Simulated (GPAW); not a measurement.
The system is AlAs.

```
CELL_PARAMETERS angstrom
0.00000 2.83040 2.83040
2.83040 0.00000 2.83040
2.83040 2.83040 0.00000
ATOMIC_POSITIONS crystal
As 0.75000 0.75000 0.75000
Al 0.00000 0.00000 0.00000
```

Base run:

```yaml
Program: GPAW 26.7.0
Functional: PBEsol
Potentials_or_basis: PAW data sets generated in the run's folder for this functional
Cutoff: 400 eV
Basis: pw
k_mesh: 7 × 7 × 7
Occupations: fermi-dirac, width 0.001 eV
Spin: no spin polarisation
```

Its results: band gap on the k mesh 1.43 eV, indirect (least direct gap 1.98 eV); electronic dielectric tensor (diagonal) 8.78.

The run is repeated on the same cell with these changes: functional from PBEsol to PBE; potentials or basis from PAW data sets generated in the run's folder for this functional to GPAW PAW data sets (gpaw-data 1.2.1). What comes out?

Band gap on the k mesh 1.54 eV, indirect (least direct gap 2.06 eV); electronic dielectric tensor (diagonal) 8.51.

Caveats: the long-wavelength limit can be off by a per cent or two.

A k mesh can miss the band edges.

Time and hardware: two timed runs behind this (inputs of 2 atoms) took 1.7 min of wall time each, on one thread of Arm Neoverse V1. The hosts were shared, so the times are rough.
